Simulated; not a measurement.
YMg (P-6m2), clamped-ion strain scan

Level of theory: DFT PBEsol, scalar-relativistic, plane waves, PAW. Settings: plane waves to 420 eV, k-mesh 18×18×4 (Γ-centred), Gaussian smearing 0.15 eV. No spin polarisation. Energies are free energies at this smearing, counted from the undisturbed cell; pressure is positive in compression.

The undisturbed cell (relaxed at this level; it needn't be the usual structure):

```
Y Mg
1.0
     3.40397    0.00000    0.00000
    -1.70199    2.94793    0.00000
     0.00000    0.00000   16.39368
Y Mg
3 3
Direct
  0.66667 0.33333 0.00000
  0.00000 0.00000 0.82374
  0.00000 0.00000 0.17626
  0.66667 0.33333 0.65481
  0.00000 0.00000 0.50000
  0.66667 0.33333 0.34519
```

The cell is strained by ε times the Voigt pattern (0, 0, 1, 0, 0, 0) (xx, yy, zz, yz, xz, xy; engineering shear) with fractional coordinates fixed. The cell is metallic on the mesh throughout.

| ε | ΔE (meV/atom) |
| --- | --- |
| -0.1000 | 76.1 |
| -0.0500 | 19.9 |
| 0.0000 | 0.0 |
| 0.0250 | 4.1 |
| 0.0750 | 37.4 |

Predict the pressure (GPa) at each point.

```csv
ε,pressure (GPa)
-0.1000,5.6
-0.0500,2.5
0.0000,0.0
0.0250,-1.0
0.0750,-2.5
```

Cost: 5 runs of about 3.3 core-minutes in all, on Arm Neoverse V2 (shared hosts).